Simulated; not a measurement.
A plane-wave DFT run (scalar-relativistic PAW potentials unless the input names others): input and command.

```yaml
crystal:
  lattice:
    - [2.5578982136, -2.5578982136, 0.0]
    - [2.5578982136, 0.0, -2.5578982136]
    - [6.8208913764, 4.2632489526, 4.2632489526]
  atoms:
    - { symbol: Zr, position: [0.722244445, -0.277755555, 0.83335] }
    - { symbol: Zr, position: [0.1666777783, 0.1666777783, 0.5000166667] }
    - { symbol: Zr, position: [0.6111111117, 0.6111111117, 0.1666833333] }
    - { symbol: O, position: [0.5277861117, 0.5277861117, 0.4166833333] }
    - { symbol: O, position: [0.972219445, -0.027780555, 0.08335] }
    - { symbol: O, position: [0.0833527783, 0.0833527783, 0.7500166667] }
    - { symbol: O, position: [0.3611361117, 0.3611361117, 0.9166833333] }
    - { symbol: O, position: [0.805569445, -0.194430555, 0.58335] }
    - { symbol: O, position: [0.2500027783, 0.2500027783, 0.2500166667] }
basis:
  ecutwfc: 420
kpoints:
  mp_grid: { grid: [7, 7, 3] }
hamiltonian:
  xc: pbe
  hubbard: { sites: [{ species: Zr, l: d, u_eff: 5.0 }], double_counting: fll }
scf:
  occupations: { method: gaussian, width: 0.05 }
output:
  forces: true
  eigenvalues: true
  stress: true
```

```bash
dft run input.yaml --threads 2 --pin off --max-ram 5120MiB --backend cpu --events-out ev --progress --plain --runs-dir out
```

Abridged log:
```
Basis set: ecut = 420 eV, 1955 PW (Γ), exchange–correlation on 50×50×128 points (8 copies of the dense FFT grid, shifted against one another)
Bands: 45, of which v1, the nominal top of the filled ones, is band 36 counted from 1 (35 counted from 0)
Symmetry: 4 space group operations
k-points: 44 of 147
SCF iter   1: F=—  HF=-15957.468698 eV  |F-HF|=—  |Δ(HF+E_count)|=         —  Δρ=7.55e-2  dr2=6.36e0  ethr=3.10e-3  ⟨swp⟩=5.6  Hψ=7643  notcnv=0
SCF iter   2: F=—  HF=-15956.599041 eV  |F-HF|=—  |Δ(HF+E_count)|=   8.70e-1  Δρ=4.10e-2  dr2=8.40e-1  ethr=3.10e-3  ⟨swp⟩=2.1  Hψ=3701  notcnv=0  defer=88
SCF iter   3: F=—  HF=-15956.678198 eV  |F-HF|=—  |Δ(HF+E_count)|=   7.92e-2  Δρ=2.01e-2  dr2=3.03e-1  ethr=1.17e-3  ⟨swp⟩=2.0  Hψ=2200  notcnv=0  defer=88
SCF iter   4: F=—  HF=-15956.746913 eV  |F-HF|=—  |Δ(HF+E_count)|=   6.87e-2  Δρ=3.72e-3  dr2=1.34e-2  ethr=4.21e-4  ⟨swp⟩=2.0  Hψ=3032  notcnv=0  defer=88
SCF iter   5: F=—  HF=-15956.751583 eV  |F-HF|=—  |Δ(HF+E_count)|=   4.67e-3  Δρ=2.84e-3  dr2=7.53e-3  ethr=1.86e-5  ⟨swp⟩=2.0  Hψ=3109  notcnv=0  defer=88
SCF iter   6: F=—  HF=-15956.751937 eV  |F-HF|=—  |Δ(HF+E_count)|=   3.54e-4  Δρ=9.99e-4  dr2=8.96e-4  ethr=1.05e-5  ⟨swp⟩=2.4  Hψ=2939  notcnv=0  defer=88
SCF iter   7: F=—  HF=-15956.752350 eV  |F-HF|=—  |Δ(HF+E_count)|=   4.12e-4  Δρ=2.91e-4  dr2=9.23e-5  ethr=1.24e-6  ⟨swp⟩=2.0  Hψ=2684  notcnv=0  defer=88
SCF iter   8: F=—  HF=-15956.752417 eV  |F-HF|=—  |Δ(HF+E_count)|=   6.75e-5  Δρ=1.35e-4  dr2=1.54e-5  ethr=1.28e-7  ⟨swp⟩=2.1  Hψ=2957  notcnv=0  defer=88
SCF iter   9: F=—  HF=-15956.752418 eV  |F-HF|=—  |Δ(HF+E_count)|=   1.02e-6  Δρ=2.76e-5  dr2=6.61e-7  ethr=2.14e-8  ⟨swp⟩=2.0  Hψ=2945  notcnv=0  defer=88
SCF iter  10: F=-15956.752419 eV  HF=-15956.752419 eV  |F-HF|=5.23e-8  |Δ(HF+E_count)|=   6.32e-7  Δρ=7.09e-6  dr2=4.63e-8  ethr=1.39e-10  ⟨swp⟩=11.6  Hψ=9080  notcnv=0
SCF 1 converged in 10 iterations: F = -15956.752419 eV  dr2 = 4.63e-8
SCF converged after 10 iterations
Free energy (F): -15956.752419 eV
Harris-Foulkes:  -15956.752419 eV  (|F-HF|=5.23e-8)
Internal energy: -15956.752419 eV  (E = F + TS)
E sigma→0 (E₀):  -15956.752419 eV
Fermi energy:    13.934551 eV
--- Forces (eV/Å), atoms counted from 1 ---
  atom   1  Zr    -1.73970695    -1.74028715    -1.74028715
  atom   2  Zr     0.00000000     0.00000000     0.00000000
  atom   3  Zr     1.73970695     1.74028715     1.74028715
  atom   4  O     -0.19825641    -0.19825540    -0.19825540
  atom   5  O      0.26356129     0.26303321     0.26303321
  atom   6  O     -0.29025495    -0.29029862    -0.29029862
  atom   7  O     -0.26356129    -0.26303321    -0.26303321
  atom   8  O      0.19825641     0.19825540     0.19825540
  atom   9  O      0.29025495     0.29029862     0.29029862
--- Stress (GPa, compression-positive) ---
        4.361298       6.758384       6.758384
        6.758384       4.367632       6.756094
        6.758384       6.756094       4.367632
  P = ⅓ Tr σ = 4.3655 GPa (43.655 kbar)
Occupation matrices written to <dir>
```

Apart from outputs and empty bands, the input differs from a reference run on usual settings in hamiltonian.hubbard: not typed → {"sites": [{"species": "Zr", "l": "d", "u_eff": 5.0}], "double_counting": "fll"}. The reference, at the same geometry (not necessarily relaxed), gave pressure -1.79 GPa, largest force 2.850 eV/Å, gap on the mesh 2.35 eV. This run converged in 10 SCF iterations (reference: 9) with an energy at zero smearing 1.3 eV/atom above the reference's (the Hamiltonian itself differs), pressure 4.37 GPa, largest force 3.014 eV/Å, gap on the mesh 2.72 eV.

It took 16 s on 2 threads of Arm Neoverse N1 (shared host), peak memory 0.57 GiB.